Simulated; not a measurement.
# Th2NiC2 (I4/mmm): a short molecular-dynamics run

A trajectory of Th2NiC2 (I4/mmm) (10 atoms, started on the relaxed sites): 20 steps of 2 fs under a Nosé-Hoover thermostat at 600 K.

Method: DFT PBE, scalar-relativistic, plane waves, PAW.

6 further runs of the same task are left out: 6 set aside as unsound or not needed.

**1. The starting structure**

The cell holds 10 atoms (C4Ni2Th4): a = 6.703 Å, b = 6.703 Å, c = 13.406 Å, α = 147.32°, β = 147.32°, γ = 46.89°.

As a file:

```xyz
10
Lattice="-1.8859 1.8859 6.1498 1.8859 -1.8859 6.1498 3.7717 3.7717 -12.2996" Properties=species:S:1:pos:R:3 pbc="T T T"
C     1.8859    1.8859   -4.2318
C     1.8859    1.8859    4.2318
Ni    0.0000    0.0000    0.0000
Th    1.8859    1.8859   -1.7958
Th    1.8859    1.8859    1.7958
C     3.7717    3.7717  -10.3816
C     3.7717    3.7717   -1.9180
Ni    1.8859    1.8859   -6.1498
Th    3.7717    3.7717   -7.9456
Th    3.7717    3.7717   -4.3539
```

The cell is a 1×1×2 repeat of the one that an earlier session relaxed at this level (17.497 Å³/atom, 0.00 GPa).

**2. Molecular dynamics**

input.yaml

```yaml
crystal:
  lattice:
    - [-1.8858554074, 1.8858554074, 6.1497793943]
    - [1.8858554074, -1.8858554074, 6.1497793943]
    - [3.7717108147, 3.7717108147, -12.2995587885]
  atoms:
    - { symbol: C, position: [0.1559382887, 0.1559382887, 0.5] }
    - { symbol: C, position: [0.8440617113, 0.8440617113, 0.5] }
    - { symbol: Ni, position: [0.0, 0.0, 0.0], spin: 0.05 }
    - { symbol: Th, position: [0.3539907924, 0.3539907924, 0.5] }
    - { symbol: Th, position: [0.6460092076, 0.6460092076, 0.5] }
    - { symbol: C, position: [0.1559382887, 0.1559382887, 1.0] }
    - { symbol: C, position: [0.8440617113, 0.8440617113, 1.0] }
    - { symbol: Ni, position: [0.0, 0.0, 0.5], spin: 0.05 }
    - { symbol: Th, position: [0.3539907924, 0.3539907924, 1.0] }
    - { symbol: Th, position: [0.6460092076, 0.6460092076, 1.0] }
basis:
  ecutwfc: 420
  ecutrho_ratio: 4
kpoints:
  mp_grid: { grid: [4, 4, 4] }
hamiltonian:
  xc: pbe
scf:
  occupations: { method: gaussian, width: 0.05 }
  lower_state_search: "off"
output:
  forces: true
  stress: true
  eigenvalues: true
  populations: true
magnetization:
  spin_polarized: true
md:
  timestep: 2.0
  n_steps: 20
  ensemble: nvt_nose_hoover
  temperature: 600
  initial_velocities: maxwell_boltzmann
  seed: 413835
```

Run with:

```bash
> dft run input.yaml --threads 8 --pin off --max-ram 12288MiB --backend cpu --events-out ev --progress --plain --runs-dir out
```

The program printed, cut to the lines that bear on the results:

```text
Warning: md: disabling space-group detection — thermal motion breaks the input geometry's symmetry, so no spatial operation reduces the k-mesh or symmetrises the density; time reversal is kept, so that k and −k are solved as one point where they differ and the mesh holds both, and exact [...]
Warning: output.stress: scf.convergence.dr2_threshold = 1e-7 eV (the SCF's general default) is looser than the 1e-9 eV advised for a printed stress (1e-10 eV for each atom of the cell: 10). What an SCF threshold leaves in a stress goes as its square root, and in the free energy as the [...]
Warning: RAYON_NUM_THREADS=8 ignored (pool sized by the plan → 8); use --threads N
[...]
Th: projections on atomic orbitals take those of the free atom [Xe 4f14 5d10] 5f0 6s2 6p6 6d2 7s2, of charge +0.00 (hamiltonian.pseudopotentials.projection_atoms); the dataset's partial waves leave at most 9.8e-5 of an orbital's norm unspanned inside its sphere
[...]
Pseudopotentials: kind: paw
Pseudopotential: C, paw, valence charge 4, recommended cutoff 420 eV (normal), C.paw
Pseudopotential: Ni, paw, valence charge 18, recommended cutoff 420 eV (normal), Ni.paw
Pseudopotential: Th, paw, valence charge 12, recommended cutoff 420 eV (normal), Th.paw
Functional definition: PBE
[...]
Crystal: 10 atoms, lattice volume = 174.971 Å³
Basis set: ecut = 420 eV, 3397 PW (Γ), FFT grids on a1+a2+a3, a2, −a1+a2, exchange–correlation on 72×90×72 points (8 copies of the dense FFT grid, shifted against one another)
Bands: 61, of which v1, the nominal top of the filled ones, is band 50 counted from 1 (49 counted from 0)
Symmetry: 1 space group operations
k-points: 36 of 64 (time reversal used)
[...]
Starting moments: Σ|m| = 0.1 μB on 2 of 10 sites
[...]
SCF iter   1: F=—  HF=-65628.582991 eV  |F-HF|=—  |Δ(HF+E_count)|=         —  Δρ=1.06e-1 (↑1.03e-1 ↓1.06e-1)  dr2=8.52e1  dr2_m=6.16e-3  M=0.146 μB ∫|m|=0.194 μB  β_m=1.00  ethr=3.10e-3  ⟨swp⟩=5.8  Hψ=16928  notcnv=0
[...]
spin=Collinear: Kerker preconditioning applied to the charge; magnetization (m = ρ↑ − ρ↓) channel mixes plain (no charge-response kernel on spin).
[...]
spin=Collinear: Resta preconditioning applied to the charge; magnetization (m = ρ↑ − ρ↓) channel mixes plain (no charge-response kernel on spin).
[...]
spin-set hold released at iteration 7 (site moments contracting): the magnetisation degrees of freedom join the quasi-Newton model from the next iteration; the mixer history was flushed
[...]
WARN: the starting moments were not kept: the SCF closed with an absolute magnetisation of 9.0e-6 μB, where they sum to 0.1 μB in size (2 sites). That is at most 0.1 of that sum. Measured as dr2_m measures the in/out step, that magnetisation stands 3.9e-12 eV from none, at or under the [...]
md step     0: t =     0.00 fs  T =   600.0 K  F+E_penalty+E_count = -65621.72039754 eV  E_kin = 0.698004 eV  conserved = -65621.02239355 eV  P_inst = 0.5426 GPa  (20 SCF iters)
[...]
Starting moments: Σ|m| = 0.1 μB on 2 of 10 sites; this step starts from the density that it was given
[...]
spin=Collinear: Resta preconditioning applied to the charge; magnetization (m = ρ↑ − ρ↓) channel mixes plain (no charge-response kernel on spin).
[...]
SCF iter   4: F=—  HF=-65621.714386 eV  |F-HF|=—  |Δ(HF+E_count)|=   5.80e-4  Δρ=4.90e-4 (↑4.90e-4 ↓4.86e-4)  dr2=1.37e-3  dr2_m=1.87e-6  M=-0.000 μB ∫|m|=0.000 μB  β_m=0.31  ethr=7.31e-6  ⟨swp⟩=1.0  Hψ=4392  notcnv=0
```

**3. The log goes on: molecular dynamics, nvt_nose_hoover, 600 K**

Output, continued, cut to the lines that bear on the results:

```text
SCF iter   5: F=—  HF=-65621.714154 eV  |F-HF|=—  |Δ(HF+E_count)|=   2.32e-4  Δρ=2.92e-4 (↑2.92e-4 ↓2.92e-4)  dr2=4.73e-4  dr2_m=1.75e-8  M=0.000 μB ∫|m|=0.000 μB  β_m=0.23  ethr=1.37e-6  ⟨swp⟩=2.0  Hψ=6260  notcnv=0
[...]
md step     1: t =     2.00 fs  T =   594.6 K  F+E_penalty+E_count = -65621.71410663 eV  E_kin = 0.691757 eV  conserved = -65621.02235013 eV  P_inst = 0.5697 GPa  (10 SCF iters)
[...]
md step     6: t =    12.00 fs  T =   445.6 K  F+E_penalty+E_count = -65621.53934214 eV  E_kin = 0.518368 eV  conserved = -65621.02139567 eV  P_inst = 0.7630 GPa  (10 SCF iters)
[...]
md step    11: t =    22.00 fs  T =   311.6 K  F+E_penalty+E_count = -65621.38097322 eV  E_kin = 0.362538 eV  conserved = -65621.02126045 eV  P_inst = 0.9490 GPa  (10 SCF iters)
[...]
  atom   8  Ni    -0.06650214     0.63528499     0.06887536
[...]
--- Stress (GPa, compression-positive) ---
        0.614307       0.178443      -0.706089
        0.178443       0.644254       0.070292
       -0.706089       0.070292       3.574922
  P = ⅓ Tr σ = 1.6112 GPa (16.112 kbar)
--- Band table (eV; the first three rows and the last of 72) ---
[...]
--- MD trajectory: 20 steps, t = 0.0 → 40.0 fs ---
  final state: T = 223.4 K   F+E_penalty+E_count = -65621.26752630 eV   E_kin = 0.259850 eV
  conserved energy: peak-to-peak 1.247e-3 eV (1.247e-4 eV/atom) over 40.0 fs
--- Löwdin populations: 10 sites ---
  site symbol       q [e]    m [muB]
     0      C      4.6268    -0.0000
     1      C      4.6120     0.0000
     2     Ni     17.4393     0.0000
     3     Th     11.5896     0.0000
     4     Th     11.5820     0.0000
     5      C      4.6279     0.0000
     6      C      4.5782     0.0000
     7     Ni     17.4162    -0.0000
     8     Th     11.5741    -0.0000
     9     Th     11.6181    -0.0000
  spilling = 0.003358 (of n_electrons = 100.000000)
```

It took 6 min on 8 threads of Arm Neoverse V1, shared host; peak memory 1.2 GiB.

**4. What the atoms did**

The trajectory, step by step (energies from step 0); msd is the mean square displacement from the start, the centre of mass held:

```
time (fs)  T (K)  potential energy change (meV/atom)  conserved energy change (meV/atom)  pressure (GPa)  msd Ni (Å²)  msd C (Å²)  msd Th (Å²)
      0.0    600                                 0.0                                0.00             0.5        0.000       0.000        0.000
      2.0    595                                 0.6                                0.00             0.6        0.000       0.000        0.000
      4.0    578                                 2.6                                0.02             0.6        0.001       0.001        0.000
      6.0    552                                 5.6                                0.04             0.6        0.001       0.003        0.000
      8.0    520                                 9.4                                0.06             0.7        0.002       0.005        0.000
     10.0    483                                13.7                                0.08             0.7        0.004       0.007        0.001
     12.0    446                                18.1                                0.10             0.8        0.005       0.009        0.001
     14.0    410                                22.3                                0.11             0.8        0.007       0.011        0.001
     16.0    378                                26.1                                0.12             0.8        0.009       0.013        0.001
     18.0    351                                29.3                                0.12             0.9        0.011       0.015        0.002
     20.0    329                                31.9                                0.12             0.9        0.013       0.016        0.002
     22.0    312                                33.9                                0.11             0.9        0.015       0.017        0.002
     24.0    298                                35.6                                0.10             1.0        0.017       0.018        0.003
     26.0    287                                36.9                                0.09             1.1        0.019       0.018        0.003
     28.0    277                                38.2                                0.09             1.1        0.021       0.018        0.004
     30.0    268                                39.4                                0.08             1.2        0.023       0.018        0.004
     32.0    258                                40.7                                0.08             1.3        0.025       0.017        0.005
     34.0    248                                41.9                                0.09             1.4        0.026       0.017        0.005
     36.0    239                                43.2                                0.09             1.5        0.028       0.016        0.006
     38.0    230                                44.4                                0.10             1.7        0.029       0.015        0.006
     40.0    223                                45.3                                0.11             1.8        0.030       0.014        0.006
```

time (fs), T (K) and a bar:
```
      0.0        600 ##############################
      2.0        595 ##############################
      4.0        578 ############################
      6.0        552 ##########################
      8.0        520 ########################
     10.0        483 #####################
     12.0        446 ##################
     14.0        410 ###############
     16.0        378 ############
     18.0        351 ##########
     20.0        329 ########
     22.0        312 #######
     24.0        298 ######
     26.0        287 #####
     28.0        277 ####
     30.0        268 ####
     32.0        258 ###
     34.0        248 ##
     36.0        239 #
     38.0        230 #
     40.0        223
```

**5. Frames from the trajectory**

Positions (Å) and forces (eV/Å):

```xyz
10
Lattice="-1.886 1.886 6.150 1.886 -1.886 6.150 3.772 3.772 -12.300" Properties=species:S:1:pos:R:3:forces:R:3 pbc="T T T" time_fs=4.0 T=578 dE=0.0255
C     1.898    1.878   -4.202   -0.076    0.011   -0.377
C     1.879    1.908    4.214    0.048   -0.150    0.178
Ni    0.003    0.005   -0.026   -0.002   -0.045    0.332
Th    1.884    1.885   -1.793    0.009   -0.051    0.088
Th    1.886    1.885    1.799    0.008    0.062   -0.144
C     3.786    3.787  -10.405   -0.051   -0.046    0.155
C     3.764    3.725   -1.918    0.027    0.242   -0.244
Ni    1.887    1.864   -6.156   -0.002    0.111    0.178
Th    3.782    3.775   -7.950   -0.078   -0.040   -0.008
Th    3.761    3.776   -4.347    0.117   -0.093   -0.158
10
Lattice="-1.886 1.886 6.150 1.886 -1.886 6.150 3.772 3.772 -12.300" Properties=species:S:1:pos:R:3:forces:R:3 pbc="T T T" time_fs=10.0 T=483 dE=0.1370
C     1.915    1.865   -4.166   -0.176    0.026   -0.841
C     1.871    1.936    4.193    0.113   -0.357    0.462
Ni    0.007    0.012   -0.063   -0.004   -0.091    0.797
Th    1.881    1.884   -1.789    0.025   -0.124    0.185
Th    1.887    1.884    1.803    0.010    0.148   -0.326
C     3.805    3.809  -10.437   -0.122   -0.102    0.257
C     3.753    3.662   -1.924    0.075    0.554   -0.459
Ni    1.890    1.831   -6.164   -0.003    0.272    0.333
Th    3.798    3.780   -7.956   -0.195   -0.096   -0.008
Th    3.745    3.781   -4.336    0.276   -0.230   -0.399
10
Lattice="-1.886 1.886 6.150 1.886 -1.886 6.150 3.772 3.772 -12.300" Properties=species:S:1:pos:R:3:forces:R:3 pbc="T T T" time_fs=16.0 T=378 dE=0.2608
C     1.926    1.854   -4.155   -0.247    0.040   -0.986
C     1.866    1.954    4.184    0.161   -0.504    0.559
Ni    0.011    0.018   -0.096   -0.005   -0.119    1.103
Th    1.878    1.882   -1.785    0.056   -0.183    0.189
Th    1.887    1.883    1.807    0.007    0.216   -0.455
C     3.821    3.828  -10.461   -0.185   -0.150    0.285
C     3.744    3.615   -1.943    0.126    0.781   -0.438
Ni    1.892    1.800   -6.170   -0.007    0.413    0.408
Th    3.813    3.784   -7.962   -0.328   -0.148    0.030
Th    3.730    3.786   -4.326    0.422   -0.347   -0.696
10
Lattice="-1.886 1.886 6.150 1.886 -1.886 6.150 3.772 3.772 -12.300" Properties=species:S:1:pos:R:3:forces:R:3 pbc="T T T" time_fs=20.0 T=329 dE=0.3188
C     1.930    1.847   -4.163   -0.274    0.048   -0.897
C     1.865    1.958    4.187    0.182   -0.552    0.495
Ni    0.014    0.022   -0.114   -0.007   -0.134    1.195
Th    1.877    1.881   -1.782    0.092   -0.209    0.119
Th    1.888    1.883    1.809    0.002    0.249   -0.493
C     3.829    3.838  -10.472   -0.220   -0.178    0.262
C     3.740    3.596   -1.963    0.151    0.873   -0.256
Ni    1.894    1.780   -6.172   -0.012    0.491    0.435
Th    3.823    3.787   -7.966   -0.428   -0.178    0.072
Th    3.720    3.789   -4.319    0.515   -0.409   -0.932
10
Lattice="-1.886 1.886 6.150 1.886 -1.886 6.150 3.772 3.772 -12.300" Properties=species:S:1:pos:R:3:forces:R:3 pbc="T T T" time_fs=24.0 T=298 dE=0.3558
C     1.930    1.841   -4.182   -0.282    0.056   -0.678
C     1.866    1.956    4.197    0.191   -0.551    0.333
Ni    0.016    0.025   -0.130   -0.011   -0.146    1.220
Th    1.875    1.880   -1.779    0.143   -0.221    0.006
Th    1.888    1.883    1.811   -0.007    0.266   -0.493
C     3.834    3.846  -10.480   -0.244   -0.202    0.217
C     3.737    3.588   -1.986    0.163    0.907    0.027
Ni    1.895    1.762   -6.174   -0.021    0.552    0.445
Th    3.833    3.790   -7.970   -0.536   -0.207    0.121
Th    3.710    3.792   -4.314    0.604   -0.455   -1.198
10
Lattice="-1.886 1.886 6.150 1.886 -1.886 6.150 3.772 3.772 -12.300" Properties=species:S:1:pos:R:3:forces:R:3 pbc="T T T" time_fs=30.0 T=268 dE=0.3940
C     1.924    1.832   -4.227   -0.257    0.072   -0.179
C     1.872    1.938    4.218    0.186   -0.460   -0.031
Ni    0.020    0.030   -0.146   -0.021   -0.148    1.207
Th    1.872    1.877   -1.775    0.246   -0.214   -0.181
Th    1.889    1.883    1.813   -0.029    0.264   -0.438
C     3.835    3.854  -10.488   -0.258   -0.223    0.137
C     3.738    3.597   -2.018    0.152    0.839    0.499
Ni    1.898    1.738   -6.174   -0.038    0.613    0.402
Th    3.846    3.794   -7.976   -0.708   -0.246    0.200
Th    3.696    3.796   -4.307    0.725   -0.499   -1.616
10
Lattice="-1.886 1.886 6.150 1.886 -1.886 6.150 3.772 3.772 -12.300" Properties=species:S:1:pos:R:3:forces:R:3 pbc="T T T" time_fs=36.0 T=239 dE=0.4320
C     1.911    1.826   -4.276   -0.199    0.097    0.408
C     1.885    1.908    4.239    0.169   -0.284   -0.406
Ni    0.024    0.033   -0.156   -0.037   -0.121    1.223
Th    1.870    1.875   -1.770    0.369   -0.189   -0.326
Th    1.889    1.883    1.814   -0.063    0.238   -0.354
C     3.829    3.854  -10.491   -0.246   -0.229    0.072
C     3.743    3.631   -2.037    0.125    0.653    0.792
Ni    1.900    1.717   -6.172   -0.058    0.635    0.242
Th    3.859    3.797   -7.982   -0.887   -0.279    0.283
Th    3.684    3.799   -4.302    0.827   -0.521   -1.933
10
Lattice="-1.886 1.886 6.150 1.886 -1.886 6.150 3.772 3.772 -12.300" Properties=species:S:1:pos:R:3:forces:R:3 pbc="T T T" time_fs=40.0 T=223 dE=0.4529
C     1.898    1.824   -4.304   -0.152    0.112    0.761
C     1.895    1.883    4.247    0.152   -0.140   -0.572
Ni    0.027    0.035   -0.159   -0.051   -0.090    1.276
Th    1.869    1.873   -1.768    0.454   -0.166   -0.385
Th    1.890    1.883    1.815   -0.091    0.218   -0.306
C     3.821    3.851  -10.492   -0.226   -0.228    0.045
C     3.749    3.664   -2.037    0.109    0.483    0.781
Ni    1.901    1.704   -6.169   -0.067    0.635    0.069
Th    3.867    3.800   -7.986   -1.010   -0.294    0.343
Th    3.676    3.801   -4.301    0.880   -0.530   -2.011
```

**6. What came out**

| quantity | value |
| --- | --- |
| length | 20 steps of 2 fs |
| temperature, first and last step | 600 and 223 K |
| temperature, second half | mean 270 K, from 223 to 329 K |
| potential energy, second half | +39 meV/atom from the start |
| largest change of the conserved energy | 0.12 meV/atom |
| mean square displacement, second half | Ni 0.022, C 0.017, Th 0.004 Å² |

Against a set 600 K the second half averages 270 K, going from 329 to 223 K over that half; 39 meV/atom has gone into potential energy, and a thermostat that acts over some 100 fs has not made it up in 40 fs. The conserved energy strays from its start by at most 0.12 meV/atom, 0.3 % of the mean kinetic energy, which is good for a step of 2 fs. No atom gets farther than 0.20 Å from its start, with the drift of the whole removed, against a typical distance of 1.9 Å between sites at the start. A run of 40 fs with 10 atoms shows the motion but fixes no equilibrium value. Spin–orbit coupling is left out, though the cell holds Th; in elements this heavy it can shift levels and gaps by tenths of an eV. A run loses the moments it was seeded with; other starts can end magnetic. The k-mesh is coarse, so small energy differences aren't converged.
